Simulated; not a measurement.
**KTaF6: a ladder of calculations**

Cell of run 1: a computed structure from the Materials Project (it need not be an observed phase).

Space group P-4c2 (No. 116); a = 5.2320, c = 9.6523 Å.

```csv
site,Wyckoff,site symmetry,x,y,z
K,2c,-4..,0.0000,0.0000,0.0000
Ta,2b,2.22,0.5000,0.5000,0.2500
F5,4e,..2,0.2405,0.2405,0.2500
F9,8j,1,0.3154,0.6823,0.1109
```

One atom of each set is listed.

All runs are DFT with the program (plane waves and PAW, scalar-relativistic unless spin–orbit coupling is named, Γ-centred meshes, Fermi–Dirac smearing where given) in this cell.

Run 1: PBE, atoms as given; 420 eV, 4×4×2 k-points, smearing 0.02 eV.
Run 2: r2SCAN, atoms as given; 500 eV, 4×4×2 k-points, smearing 0.02 eV.
Run 3: PBE with spin–orbit coupling, atoms as given; 420 eV, 4×4×2 k-points, smearing 0.02 eV.

```json
{"run": "1", "K V_zz (η)": "0.65 (0.00)", "Ta V_zz (η)": "-3.59 (0.73)", "F5 V_zz (η)": "4.05 (0.29)", "F9 V_zz (η)": "4.32 (0.13)"}
{"run": "2", "K V_zz (η)": "?", "Ta V_zz (η)": "?", "F5 V_zz (η)": "?", "F9 V_zz (η)": "?"}
{"run": "3", "K V_zz (η)": "0.64 (0.00)", "Ta V_zz (η)": "-3.61 (0.72)", "F5 V_zz (η)": "4.11 (0.28)", "F9 V_zz (η)": "4.38 (0.13)"}
```

V_zz in 10²¹ V/m².

(1) Estimate the row of run 2.

## Answers

(1) K: 0.72 (0.00); Ta: -3.53 (0.86); F5: 4.24 (0.27); F9: 4.45 (0.13). It lies nearest to run 1, from whose tensors on these sites it differs by 0.25 at most (largest principal value of the difference, on Ta). Taken one at a time, the functional (r2SCAN with its higher cutoff) moves the tensors on these sites by up to 0.25 (largest principal value of the change, on Ta), spin–orbit coupling by 0.06 (F9).

With these PAW files V_zz is typically within 2 to 3 % of all-electron values, but misses above 10 % occur on Ta.

Timing: 3 timed runs behind this (inputs of 16 atoms) took 24 s to 4.8 min of wall time each, on one thread of Arm Neoverse V2. Launch command: `dft run input.yaml --threads 1 --pin off --max-ram 2560MiB --backend cpu --events-out ev --progress --plain --runs-dir out`. The hosts were shared with other jobs. The program was a development build.
